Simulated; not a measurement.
FeCo3: how the energy converges with the cutoff

FeCo3, P4/mmm, a = 2.466 Å, c = 7.063 Å. The structure is a Materials Project entry; whether it is the stable form wasn't checked. The program: r2SCAN, PAW, cutoff varied, Γ-centred 16×16×6 mesh on 4 atoms, Gaussian smearing 0.10 eV; collinear spin, largest moment 2.8 μB. Single points at one geometry, the cutoff alone changed; ΔE is the energy at zero smearing over the run at 850 eV. The run at 150 eV ended in another magnetic state and is left out. The runs up to 460 eV lie under the cutoff recommended for these PAW datasets.

| cutoff (eV) | ΔE (meV/atom) |
| --- | --- |
| 200 | 20565.56 |
| 250 | 3938.96 |
| 300 | 503.78 |
| 350 | 42.11 |
| 380 | 11.38 |
| 460 | 4.12 |
| 500 | 2.28 |
| 520 | 1.75 |
| 600 | 1.09 |
| 700 | ? |

Question: Assume ΔE falls exponentially with the cutoff, fit y = ln ΔE against x, the cutoff in eV, to the other rows, and predict the missing value.

Answer: y = 9.931, 8.279, 6.222, 3.740, 2.432, 1.416, 0.824, 0.560, 0.086. Means x = 395.6, y = 3.7211; Σ(Δx)² = 143222, ΣΔxΔy = -3685; the slope is their ratio. y = 13.90 − 0.02573 x, a factor of ten per 89 eV. At 700 eV this gives ΔE = 0.02 meV/atom. The run gave 0.72, a ratio of 0.03. Between neighbouring rows the decay runs from a factor of ten per 46 eV to one per 555 eV, so one exponential is only a rough guide. The fast fall gives way to a slow tail, so a fit to low cutoffs promises convergence too early.

Timing: 11 of the runs behind this (r2SCAN single point; inputs of 4 atoms) took 31 s to 7.9 min of wall time each (median 1.7 min), on one thread of Intel Xeon 6975P-C (Granite Rapids) or Intel Xeon at 2.5 GHz (Skylake/Cascade Lake). Launch command: `dft run input.yaml --threads 1 --pin off --max-ram 2560MiB --backend cpu --events-out ev --progress --plain --runs-dir out`. The hosts were shared, so the times are rough. The program was a development build.
